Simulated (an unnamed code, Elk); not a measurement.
Ga₂Au: levels along high-symmetry lines

```
Ga Au
1.0
     0.00000    3.03150    3.03150
     3.03150    0.00000    3.03150
     3.03150    3.03150    0.00000
Ga Au
2 1
Direct
  0.25000 0.25000 0.25000
  0.75000 0.75000 0.75000
  0.00000 0.00000 0.00000
```

Atom numbers follow the list: Ga1, Ga2, Au3.

Conventional cell: a = 6.063 Å, b = 6.063 Å, c = 6.063 Å, α = 90.00°, β = 90.00°, γ = 90.00°. Ga (atom 1) has 4 Au at 2.63 Å as nearest neighbours. Au (atom 3) is surrounded by 8 Ga at 2.63 Å.

The cell comes from COD entry 9009000, which wasn't checked; take it as a given geometry.

No spin–orbit coupling, which matters for the heavy atoms here.

Level of theory: Elk 11.2.3 with local patches, DFT, PBE, all-electron APW+lo, Dirac cores, scalar-relativistic bands.

The runs use a Γ-centred 8×8×8 k mesh, Fermi–Dirac smearing of 0.0272 eV, R·Kmax = 8 on the mean sphere radius, lmax = 10, no spin polarisation; the unnamed code's LAPW agrees with Elk's plain run of this crystal in finding no gap (where the two part, Elk's levels and gaps are left out).

Points in fractions of the reciprocal vectors of this cell: Γ (0, 0, 0), X (0.5, 0, 0.5), U (0.625, 0.25, 0.625), K (0.375, 0.375, 0.75), L (0.5, 0.5, 0.5), W (0.5, 0.25, 0.75). The path joins them by straight lines in the order Γ–X–U–K–Γ–L–W–X; legs that retrace an earlier one aren't tabulated. Energies are in eV from the Fermi level.

(1) Metal or insulator at this level of theory?

(2) Tabulate bands 25 to 31, counted from the lowest band of the run, along the path.

Results:

(1) No gap opens: metallic or semimetallic.

(2) 
```tsv
k (1/Å)	point	band 25	band 26	band 27	band 28	band 29	band 30	band 31
0.00	Γ	-5.08	-5.08	-0.49	3.73	3.73	3.73	4.21
0.10		-5.09	-5.08	-0.48	3.08	3.08	3.76	3.82
0.20		-5.13	-5.07	-0.43	2.26	2.26	2.82	4.09
0.30		-5.18	-5.06	-0.36	1.47	1.47	1.74	4.52
0.39		-5.26	-5.05	-0.29	0.60	0.73	0.73	4.17
0.49		-5.36	-5.03	-0.52	-0.22	0.04	0.04	3.81
0.59		-5.47	-5.01	-1.59	-0.58	-0.58	-0.17	3.54
0.69		-5.60	-5.00	-2.57	-1.11	-1.11	-0.12	3.35
0.79		-5.46	-4.98	-3.42	-1.56	-1.56	-0.08	3.21
0.89		-5.34	-4.97	-4.04	-1.88	-1.88	-0.06	3.13
0.99		-5.27	-4.97	-4.36	-2.05	-2.05	-0.05	3.09
1.04	X	-5.26	-4.97	-4.40	-2.08	-2.08	-0.05	3.08
1.08		-5.24	-4.97	-4.41	-2.14	-2.06	0.01	3.11
1.17		-5.15	-5.00	-4.50	-2.50	-1.95	0.37	3.37
1.27		-5.06	-4.97	-4.69	-2.93	-1.73	0.80	3.89
1.36		-5.12	-4.95	-4.71	-3.27	-1.42	1.15	4.66
1.40	U	-5.15	-5.08	-4.55	-3.40	-1.24	1.30	5.11
1.45		-5.22	-5.06	-4.51	-3.43	-1.23	1.41	5.27
1.55		-5.36	-4.97	-4.42	-3.47	-1.38	1.98	5.35
1.65		-5.37	-4.89	-4.38	-3.49	-1.56	2.82	4.33
1.74		-5.37	-4.88	-4.37	-3.48	-1.61	3.27	3.85
1.84		-5.36	-4.93	-4.40	-3.48	-1.48	2.38	4.84
1.94		-5.30	-5.02	-4.46	-3.46	-1.28	1.65	5.46
2.04	K	-5.15	-5.08	-4.55	-3.40	-1.24	1.30	5.11
2.14		-5.28	-5.21	-4.17	-3.58	-0.79	1.59	5.98
2.24		-5.25	-5.23	-3.72	-3.60	-0.27	1.88	5.18
2.34		-5.28	-5.06	-3.39	-3.22	0.30	2.17	4.42
2.44		-5.28	-5.00	-2.90	-2.67	0.91	2.51	3.71
2.54		-5.26	-5.01	-2.18	-2.10	1.55	2.89	3.08
2.64		-5.23	-5.05	-1.51	-1.31	2.20	2.56	3.31
2.74		-5.19	-5.07	-0.99	-0.33	2.22	2.84	3.77
2.84		-5.15	-5.08	-0.62	0.73	2.17	3.42	3.91
2.94		-5.11	-5.08	-0.48	1.84	2.50	3.81	3.87
3.04		-5.09	-5.08	-0.48	2.95	3.12	3.75	4.13
3.14	Γ	-5.08	-5.08	-0.49	3.73	3.73	3.73	4.21
3.23		-5.08	-5.08	-0.48	2.94	3.44	3.44	4.46
3.33		-5.09	-5.09	-0.50	1.96	2.99	2.99	4.72
3.42		-5.11	-5.11	-0.75	1.31	2.54	2.54	4.58
3.51		-5.12	-5.12	-1.41	1.15	2.11	2.11	4.25
3.61		-5.12	-5.12	-2.27	1.29	1.72	1.72	3.89
3.70		-5.10	-5.10	-3.13	1.37	1.37	1.53	3.54
3.80		-5.08	-5.08	-3.90	1.09	1.09	1.79	3.21
3.89		-5.05	-5.05	-4.50	0.89	0.89	2.04	2.92
3.99		-5.03	-5.03	-4.85	0.78	0.78	2.27	2.68
4.03	L	-5.03	-5.03	-4.89	0.77	0.77	2.31	2.63
4.08		-5.03	-5.02	-4.90	0.62	0.74	2.45	2.60
4.18		-5.04	-4.99	-4.92	-0.17	0.50	2.47	3.01
4.28		-5.10	-4.94	-4.91	-1.08	0.04	2.50	3.35
4.38		-5.20	-4.94	-4.78	-1.96	-0.51	2.71	3.51
4.47		-5.35	-4.93	-4.60	-2.75	-1.07	3.02	3.62
4.57		-5.38	-4.88	-4.40	-3.41	-1.56	3.37	3.70
4.67		-5.29	-4.79	-4.21	-3.91	-1.92	3.66	3.76
4.77	W	-5.25	-4.72	-4.13	-4.13	-2.06	3.79	3.79
4.86		-5.25	-4.71	-4.47	-3.74	-2.06	2.82	4.82
4.96		-5.25	-4.76	-4.68	-3.32	-2.06	1.93	4.52
5.05		-5.13	-4.99	-4.60	-2.88	-2.07	1.13	3.85
5.14		-5.16	-5.01	-4.49	-2.44	-2.07	0.45	3.37
5.24		-5.25	-4.97	-4.41	-2.12	-2.07	0.02	3.11
5.28	X	-5.26	-4.97	-4.40	-2.08	-2.08	-0.05	3.08
```

Wall-clock times with 3 atoms in the input: unnamed code, 60 s on one thread (processor not recorded). Some hosts were shared, so the times are rough. The unnamed code was a development build.
